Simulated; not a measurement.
Zr$_{2}$Cu, DFT, LDA, all-electron LAPW, scalar-relativistic, run on 1 thread of Arm Neoverse V1 on a shared host.

The cell comes from COD entry 1524981, which wasn't checked; take it as a given geometry. The listed cell was then made from it by scaling, straining or moving an atom.

Command: `dft run input.yaml --threads 1 --pin off --max-ram 4096MiB --backend cpu --events-out ev --progress --plain --runs-dir out`

```yaml
crystal:
  lattice:
    - [-1.538182, 1.650014, 5.5916]
    - [1.650014, -1.538182, 5.5916]
    - [1.570386, 1.570386, -5.559396]
  atoms:
    - { symbol: Zr, position: [0.34, 0.34, 0.0] }
    - { symbol: Zr, position: [0.66, 0.66, 0.0] }
    - { symbol: Cu, position: [0.0, 0.0, 0.0] }
kpoints:
  mp_grid: { grid: [14, 14, 14] }
  band_path:
    path:
      - [0.0, 0.0, 0.0]
      - [0.5, 0.5, -0.5]
      - [0.9496786036, 0.0503213964, -0.5]
      - [0.0503213964, -0.0503213964, -0.5]
      - [0.0, 0.0, -0.5]
      - [0.0, 0.0, 0.0]
      - [0.5, -0.5, 0.0]
      - [0.5, 0.0, -0.5]
      - [0.0, 0.0, 0.0]
    npoints: 5
scf:
  occupations: { method: fermi_dirac, width: 0.05 }
hamiltonian:
  xc: lda
  pseudopotentials: { kind: all_electron, lapw: { basis_error: 0.001 } }
output:
  forces: true
  stress: true
  eigenvalues: true
```

Problem. How large is the problem that the program sets up?

Solution. 744 irreducible k-points, 409 plane waves at Γ, 45 bands.

Problem. Estimate the wall time and the peak memory.

Solution. 8.4 min of wall time for 14 SCF iterations, with a peak of 3.2 GiB. Times on shared machines scatter by tens of per cent.
